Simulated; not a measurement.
**⁴⁷Ti fingerprints of the forms of CaTiO3**

Method: Kohn–Sham DFT, PBE, plane waves and PAW, scalar-relativistic, 420 eV cutoff. Q(⁴⁷Ti) = 302.0 mb, I = 5/2. The cells come from the Materials Project (computed, not necessarily observed phases), with the atoms as given. Calculated pressures reach 3 GPa in size in them. Spin–orbit coupling is left out.

(1) Rank the structures by their largest ⁴⁷Ti |C_Q|, smallest first.
A.
CaTiO3
Space group Pnma (No. 62); a = 5.4628, b = 7.6364, c = 5.3720 Å.

| site | Wyckoff | site symmetry | x | y | z |
| --- | --- | --- | --- | --- | --- |
| Ca | 4c | .m. | 0.5424 | 0.7500 | 0.5091 |
| Ti | 4b | -1 | 0.5000 | 0.5000 | 0.0000 |
| O9 | 4c | .m. | 0.4813 | 0.7500 | 0.0768 |
| O13 | 8d | 1 | 0.7896 | 0.9598 | 0.7903 |
B.
CaTiO3
```cif
data_CaTiO3
_symmetry_space_group_name_H-M 'Cmcm'
_symmetry_Int_Tables_number 63
_cell_length_a 7.6126
_cell_length_b 7.6929
_cell_length_c 7.6851
_cell_angle_alpha 90.000
_cell_angle_beta 90.000
_cell_angle_gamma 90.000
loop_
_atom_site_label
_atom_site_type_symbol
_atom_site_symmetry_multiplicity
_atom_site_Wyckoff_symbol
_atom_site_fract_x
_atom_site_fract_y
_atom_site_fract_z
Ca1 Ca 4 c 0.5000 0.9856 0.2500
Ca3 Ca 4 c 0.5000 0.4891 0.2500
Ti Ti 8 d 0.2500 0.2500 0.5000
O9 O 8 g 0.7049 0.7552 0.2500
O13 O 8 f 0.5000 0.2088 0.0440
O17 O 8 e 0.2058 0.0000 0.0000
```

Answers

(1) B (1.75 MHz), A (4.32 MHz).

Cost: of two timed runs behind this (inputs of 20 atoms), the shorter took 30 s of wall time and the longer 35 s, on one thread of Arm Neoverse V1 or Arm Neoverse V2. Launch command: `dft run input.yaml --threads 1 --pin off --max-ram 2560MiB --backend cpu --events-out ev --progress --plain --runs-dir out`. The hosts were shared, and the program was a development build.
